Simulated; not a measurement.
Runs of the program on MnSb. It takes space group P6_3/mmc (No. 194, hexagonal). Conventional cell: a = 4.150 Å, b = 4.150 Å, c = 5.780 Å, α = 90.00°, β = 90.00°, γ = 120.00°. Around Sb (site symmetry -6m2) lie 6 Mn at 2.80 Å. Mn (site symmetry -3m) is surrounded by 6 Sb at 2.80 Å and 2 Mn at 2.89 Å.

```csv
spin,fixed moment (μB),pressure (GPa),moment (μB)
"collinear, program default start",0.0,-16.2,0.00
"collinear, ferromagnetic start",10.0,(b),10.00
"collinear, ferromagnetic start",2.0,-14.1,2.00
"collinear, ferromagnetic start",16.0,43.0,16.00
"collinear, ferromagnetic start",6.0,-5.8,6.00
"collinear, ferromagnetic start",4.0,(a),4.00
"collinear, ferromagnetic start",8.0,1.9,8.00
"collinear, ferromagnetic start",12.0,20.3,12.00
```

Alike in all rows: task single point; level PBE; potentials or basis built-in PAW; cell as given; k mesh 6 × 6 × 4; cutoff (eV) 420; smearing fermi-dirac 0.05 eV.

Problem. Fill in the values left out.

Solution. (a) -11.4; (b) 10.5.

Caveats: the total moment is fixed, so each spin has its own Fermi level; the thresholds are loose for stress; the pressure on the cell as given is tens of GPa (some runs).

Run times: 8 timed runs behind this (PBE single point; inputs of 4 atoms) took 2.6 to 5.9 s of wall time each (median 5.3 s), on 2 threads of Arm Neoverse V2. Launch command: `dft run input.yaml --threads 2 --pin off --max-ram 5632MiB --backend cpu --events-out ev --progress --plain --runs-dir out`. The hosts were shared with other jobs. The program was a development build.
